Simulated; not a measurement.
## TiS under pressure: fit and missing row

TiS, P-6m2, a = 3.221 Å, c = 3.185 Å. The structure is a Materials Project entry; whether it is the stable form wasn't checked. The program: PBEsol, PAW, 420 eV, Γ-centred 15×15×14 mesh on 2 atoms, Gaussian smearing 0.10 eV; no spin polarisation. Cell and atoms are relaxed at each pressure, and no other structure is tried, so the rows at high pressure may lie past a change of phase.

```tsv
V (Å³/atom)	P (GPa)
11.973	40.00
12.894	20.00
13.512	9.96
?	4.99
14.130	1.97
14.306	0.00
14.493	-1.96
```

Problem. Take V0 = 14.306 Å³/atom, fit the third-order Birch–Murnaghan form to the other rows, and predict the missing volume.

Solution. With the Eulerian strain f = ½[(V0/V)^(2/3) − 1] and y = P/[3f(1 + 2f)^(5/2)], the form is the line y = B0 + 1.5 B0 (B0′ − 4) f. Rows (f, y): 0.06301, 157.3; 0.03587, 156.3; 0.01940, 155.6; 0.00414, 155.4; -0.00431, 154.9. Means f = 0.02362, y = 155.90; Σ(Δf)² = 0.002879, ΣΔfΔy = 0.09898; the slope is their ratio. y = 155.1 + 34.38 f GPa, so B0 = 155.1 GPa and B0′ = 4 + 2 × (34.38)/(3 × 155.1) = 4.15. P = 4.99 GPa is met at f = 0.01017 (y = 155.45), so V = V0 (1 + 2f)^(−3/2) = 13.880 Å³/atom. The run gave 13.879 Å³/atom, so the fit is 0.001 Å³/atom too high, a small miss on the scale of the series.

The mesh isn't the same in all rows (15×15×14, 18×18×14).

Run times: 7 of the runs behind this (inputs of 2 atoms) took 31 to 49 s of wall time each (median 32 s), on one thread (processor not recorded). For example: PBEsol cell relaxation, 37 s. The program was a development build.
